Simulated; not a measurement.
Crystal: VSe2.

```
Se V
1.0
     3.35500    0.00000    0.00000
    -1.67750    2.90552    0.00000
     0.00000    0.00000    6.13400
Se V
2 1
Direct
  0.66667 0.33333 0.75000
  0.33333 0.66667 0.25000
  0.00000 0.00000 0.00000
```

| Item | Value |
| --- | --- |
| Program | unnamed code |
| Task | relaxation of cell and atoms |
| Functional | revPBE |
| Potentials or basis | built-in PAW |
| Cutoff | 420 eV (not typed: the program's choice for these potentials) |
| k mesh | 9 × 9 × 5 |
| Occupations | fermi-dirac, width 0.05 eV |
| Spin | collinear spin, ferromagnetic start |
| Starting moments | [0.0, 0.0, 2.0] μB |

At the start: volume 19.93 Å³/atom.

**Question.** Where does the relaxation end?

**Answer.** It ends after 23 steps and the volume is 29.72 Å³/atom (+49.1 %); space group P-3m1 (No. 164, to 0.05 Å); moment 0.75 μB per cell.

The path:
```csv
step,energy change (eV),largest force (eV/Å),volume (Å³)
1,0.0000,0.4283,59.79
2,-0.0754,0.0270,64.57
3,-0.1008,0.0050,67.39
4,-0.1111,0.0261,69.86
5,-0.1112,0.0011,70.19
6,-0.1112,0.0031,70.29
7,-0.1242,0.0004,70.29
8,-0.1330,0.0432,72.40
9,-0.1406,0.0247,75.35
10,-0.1428,0.0028,78.09
11,-0.1427,0.0022,78.19
12,-0.1473,0.0007,78.19
13,-0.1489,0.0051,79.63
14,-0.1502,0.0603,82.75
15,-0.1502,0.0077,84.92
16,-0.1505,0.0073,84.47
17,-0.1505,0.0034,84.56
18,-0.1523,0.0026,84.56
19,-0.1525,0.0049,85.68
20,-0.1524,0.0311,88.66
21,-0.1525,0.0014,88.73
22,-0.1524,0.0008,89.16
23,-0.1532,0.0004,89.16
```

Final structure:
```
CELL_PARAMETERS angstrom
3.38592 0.00000 0.00000
-1.69296 2.93230 0.00000
0.00000 0.00000 8.98024
ATOMIC_POSITIONS crystal
Se 0.66667 0.33333 0.82485
Se 0.33333 0.66667 0.17515
V 0.00000 0.00000 0.00000
```

Caveat: the volume moved by over 15 %; the plane-wave basis is chosen anew once the cell has moved, so the energies of steps on either side of that aren't comparable; this functional lacks dispersion, which binds the layers, so the pressure and a relaxed spacing across them are unreliable, and here the layers came unbound; the volume moved by +49 % from the deposited cell, more than functionals usually miss; the PAW data sets come from PBE, with cores solved anew for the run's functional, which leaves a small shift of forces and pressure.

Run time: the revPBE cell relaxation behind this (3 atoms in its input) took 2 min of wall time on 2 threads of Intel Xeon Platinum 8488C (Sapphire Rapids), with a peak memory of 0.57 GiB. Launch command: `dft run input.yaml --threads 2 --pin off --max-ram 5632MiB --backend cpu --events-out ev --progress --plain --runs-dir out`. The host was shared, so the time is rough. The program was a development build.
